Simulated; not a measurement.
The cell is Li3As (P6_3/mmc) from a database of computed structures; cell and atoms were relaxed with r2SCAN. Space group P6_3/mmc (No. 194), hexagonal; a = 4.352 Å, c = 7.773 Å in the conventional setting, 15.94 Å³ an atom. Around Li lie 3 As at 2.51 Å; around Li lie 1 Li at 2.57 Å and 4 As at 2.60–2.82 Å; around As lie 11 Li at 2.51–2.82 Å.

3 runs of a plane-wave code on this cell differ in the functional (and in the settings that go with it). Levels are in eV from each run's valence top; v1 is the last filled band, c1 the first empty one.

Run A, mean stress +0.3 GPa (compression positive):

| point | v4 | v3 | v2 | v1 | c1 | c2 |
| --- | --- | --- | --- | --- | --- | --- |
| Γ | -0.43 | -0.43 | 0.00 | 0.00 | 1.80 | 3.60 |
| M | -1.92 | -1.74 | -1.51 | -0.87 | 1.96 | 2.50 |
| K | -2.66 | -1.52 | -1.51 | -1.51 | 0.64 | 4.89 |

Run B, mean stress 0.0 GPa (compression positive):

| point | v4 | v3 | v2 | v1 | c1 | c2 |
| --- | --- | --- | --- | --- | --- | --- |
| Γ | -0.43 | -0.43 | 0.00 | 0.00 | 2.38 | 4.20 |
| M | -1.95 | -1.75 | -1.48 | -0.87 | 2.34 | 3.02 |
| K | -2.70 | -1.56 | -1.53 | -1.53 | 1.05 | 5.62 |

Run C, mean stress -0.3 GPa (compression positive):

| point | v4 | v3 | v2 | v1 | c1 | c2 |
| --- | --- | --- | --- | --- | --- | --- |
| Γ | -0.47 | -0.47 | 0.00 | 0.00 | 2.50 | 4.39 |
| M | -2.11 | -1.91 | -1.58 | -0.95 | 2.55 | 3.19 |
| K | -2.95 | -1.70 | -1.64 | -1.64 | 1.17 | 5.82 |

Q: Match the runs to PBE, r2SCAN, HSE06.

A: A is PBE, B is r2SCAN, C is HSE06. In order of the gap: PBE 0.64, r2SCAN 1.05, HSE06 1.17 eV.

(Simulation; spin polarisation is off.)

The runs are scalar-relativistic, without spin-orbit coupling.

The program warns that its thresholds are loose for a hybrid's stress.

The meshes of the hybrids are coarse, so their gaps aren't converged to the digits shown.

Wall time of the runs with 8 atoms in the input: PBE relaxation, 12 s on 2 threads; PBE band structure, 14 s on 2 threads; r2SCAN single point, 16 s on 2 threads; r2SCAN relaxation, 21 s on 2 threads; HSE06 single point, 75 s on one NVIDIA H100 GPU, with 2 threads. They ran on 2 threads of AMD EPYC 7R13 (Zen 3), plus one NVIDIA H100 GPU for one of the runs. Each time covers all that its run computed. The hosts were shared with other jobs. The program was a development build.
